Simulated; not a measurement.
# Polymorphs of ErSi

Method: DFT PBE, scalar-relativistic, plane waves, PAW, and for the lanthanide a 4f-in-core norm-conserving potential. All cells share a 770 eV cutoff and Γ-centred k meshes spaced at most about 0.3 Å⁻¹ (about 0.25 or finer for metals, 2π included). No spin polarisation.

The zero of energy is the elements' standard structures at the same level; no fitted shifts are applied.

Temperature and zero-point effects are left out. The comparison covers the computed candidates alone.

Invented guesses and database cells were relaxed alike, and ends that match in structure were merged. ΔE counts from the first row. Coordination counts Si atoms around Er (those within 1.25 times the shortest such distance or 1.15 times the sum of covalent radii, 1.27 where that leaves under three). The ends were matched against large subsets of the Crystallography Open Database and the Materials Project, so a missing match doesn't prove that a structure is unreported.

| # | reached from | type and space group | atoms | Å³/atom | coordination | ΔE (meV/atom) | gap on mesh (eV) | in databases |
| --- | --- | --- | --- | --- | --- | --- | --- | --- |
| 1 | a cell as deposited in COD | CrB, Cmcm (No. 63) | 4 | 20.9 | Er 7 | 0 | 0.00 | COD |
| 2 | random cell | anti-nickel arsenide, P6_3/mmc (No. 194) | 4 | 23.3 | Er 6 | 179 | 0.00 | no match |
| 3 | CoO type (R3m), changed on relaxing | R-3m (No. 166) | 2 | 22.2 | Er 6 | 315 | 0.00 | no match |
| 4 | random cell | Immm (No. 71) | 2 | 23.0 | Er 6 | 344 | 0.00 | no match |

The lowest: Space group Cmcm (No. 63), orthorhombic, a = 4.227 Å, b = 10.421 Å, c = 3.795 Å. Er is surrounded by 7 Si at 2.92–3.10 Å; Si is surrounded by 2 Si at 2.49 Å and 7 Er at 2.92–3.10 Å. Its energy over the elements is −0.82 eV/atom. It is a structure that the Crystallography Open Database (COD) lists.

```
Er Si
1.0
     2.11366   -5.21071    0.00000
     2.11366    5.21071    0.00000
     0.00000    0.00000    3.79494
Er Si
2 2
Direct
  0.85933 0.14067 0.25000
  0.14067 0.85933 0.75000
  0.57750 0.42250 0.25000
  0.42250 0.57750 0.75000
```

The second: Space group P6_3/mmc (No. 194), hexagonal, a = 4.447 Å, c = 5.437 Å. Around Er lie 6 Si at 2.91 Å; around Si lie 2 Si at 2.72 Å and 6 Er at 2.91 Å. Counting Si atoms around Er, the first has Er 7 and the second has Er 6. The first holds Si–Si chains (shortest 2.49 Å); in the second the shortest Si–Si distance is 2.72 Å, near bonding range too. Cells relaxed within their symmetry can be saddle points.

```cif
data_structure
_symmetry_space_group_name_H-M 'P6_3/mmc'
_symmetry_Int_Tables_number 194
_cell_length_a 4.4474
_cell_length_b 4.4474
_cell_length_c 5.4374
_cell_angle_alpha 90.000
_cell_angle_beta 90.000
_cell_angle_gamma 120.000
_cell_volume 93.14
loop_
_atom_site_label
_atom_site_type_symbol
_atom_site_symmetry_multiplicity
_atom_site_Wyckoff_symbol
_atom_site_fract_x
_atom_site_fract_y
_atom_site_fract_z
_atom_site_occupancy
Er1 Er 2 c 0.33333 0.66667 0.25000 1
Si1 Si 2 a 0.00000 0.00000 0.50000 1
```

Some types were kept out of the candidates beforehand, so the set may lack a known form.

The lanthanide is trivalent by construction, without f bands, f moments or other valences. The reference runs of the other elements, and any phases without the lanthanide, used 420 eV, which shifts energies against them by under 10 meV/atom. The lanthanide's reference is the lowest of its hcp, dhcp and fcc cells.
